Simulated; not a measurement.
**Li3Sb: pressure against volume**

The task here is to estimate one member of a computed series from the others.

Computed with an electronic-structure code (DFT LDA, scalar-relativistic, unless a step's input says otherwise).

## The system as given

The structure is cubic, space group Fm-3m (No. 225). The conventional cell has a = 6.559 Å, b = 6.559 Å, c = 6.559 Å, α = 90.00°, β = 90.00°, γ = 90.00°. Li (site symmetry m-3m) is surrounded by 8 Li at 2.84 Å. Li (site symmetry -43m) has 4 Li at 2.84 Å and 4 Sb at 2.84 Å in its first shell of neighbours. Around Sb (site symmetry m-3m) lie 8 Li at 2.84 Å.

Structure file:

```cif
data_structure
_symmetry_space_group_name_H-M 'Fm-3m'
_symmetry_Int_Tables_number 225
_cell_length_a 6.5590
_cell_length_b 6.5590
_cell_length_c 6.5590
_cell_angle_alpha 90.000
_cell_angle_beta 90.000
_cell_angle_gamma 90.000
_cell_volume 282.17
loop_
_atom_site_label
_atom_site_type_symbol
_atom_site_symmetry_multiplicity
_atom_site_Wyckoff_symbol
_atom_site_fract_x
_atom_site_fract_y
_atom_site_fract_z
_atom_site_occupancy
Li1 Li 4 b 0.50000 0.00000 0.00000 1
Li2 Li 8 c 0.25000 0.75000 0.75000 1
Sb1 Sb 4 a 0.00000 0.00000 0.00000 1
```

The file gives the conventional cell by its symmetry; the runs use the cell typed in the input.

Atoms are numbered in the order of the input: Li1, Li2, Li3, Sb4.

Set-up of the first run:

input.yaml

```yaml
crystal:
  lattice:
    - [0.0, 3.2351769991, 3.2351769991]
    - [3.2351769991, 0.0, 3.2351769991]
    - [3.2351769991, 3.2351769991, 0.0]
  atoms:
    - { symbol: Li, position: [0.5, 0.5, 0.5] }
    - { symbol: Li, position: [0.25, 0.25, 0.25] }
    - { symbol: Li, position: [0.75, 0.75, 0.75] }
    - { symbol: Sb, position: [0.0, 0.0, 0.0] }
kpoints:
  mp_grid: { grid: [11, 11, 11] }
  band_path:
    path:
      - [0.0, 0.0, 0.0]
      - [0.5, 0.0, 0.5]
      - [0.625, 0.25, 0.625]
      - [0.375, 0.375, 0.75]
      - [0.0, 0.0, 0.0]
      - [0.5, 0.5, 0.5]
      - [0.5, 0.25, 0.75]
      - [0.5, 0.0, 0.5]
    npoints: 5
scf:
  occupations: { method: fermi_dirac, width: 0.08 }
hamiltonian:
  xc: lda
  pseudopotentials: { kind: all_electron, lapw: { basis_error: 0.0005 } }
output:
  forces: true
  stress: true
  eigenvalues: true
```

Launch:

```console
dft run input.yaml --threads 1 --pin off --max-ram 4096MiB --backend cpu --events-out ev --progress --plain --runs-dir out
```

Steps of the session up to this table: Volume × 0.96, LAPW; Volume × 0.96, PAW; Volume × 0.96, crystal datasets; Volume × 0.99, LAPW; Volume × 0.99, PAW; Volume × 0.99, crystal datasets; Volume × 1.02, LAPW; Volume × 1.02, PAW; Volume × 1.02, crystal datasets; Volume × 1.06, LAPW; Volume × 1.06, PAW; Volume × 1.06, crystal datasets.

One table of the session follows, with a row left open; its other results are not shown here.

```
          method  volume (Å³/atom)  pressure (GPa)  gap on the k mesh (eV)
            LAPW            16.930           -1.41                    0.79
            LAPW            17.459           -2.31                    0.77
            LAPW            17.988           -3.09                    0.76
            LAPW            18.694           -3.96                    0.74
             PAW            16.930           -1.43                    0.79
             PAW            17.459           -2.34                    0.77
             PAW            17.988           -3.11                    0.76
             PAW            18.694               ?                       ?
crystal datasets            16.930           -1.41                    0.79
crystal datasets            17.459           -2.32                    0.77
crystal datasets            17.988           -3.09                    0.76
crystal datasets            18.694           -3.96                    0.74
```

Estimate the missing values for PAW, 18.694.

**Answer.** pressure (GPa): -3.97; gap on the k mesh (eV): 0.74. In the column «pressure (GPa)» it is the lowest.

Caveats from the session: Warnings in the runs' records: gradients without spin orbit, crystal datasets made.

Run times: 12 timed runs behind this (inputs of 4 atoms) needed 4.8 to 15 s of wall time each (median 6.3 s), on one thread of Arm Neoverse V1. The hosts were shared with other jobs. The program was a development build.
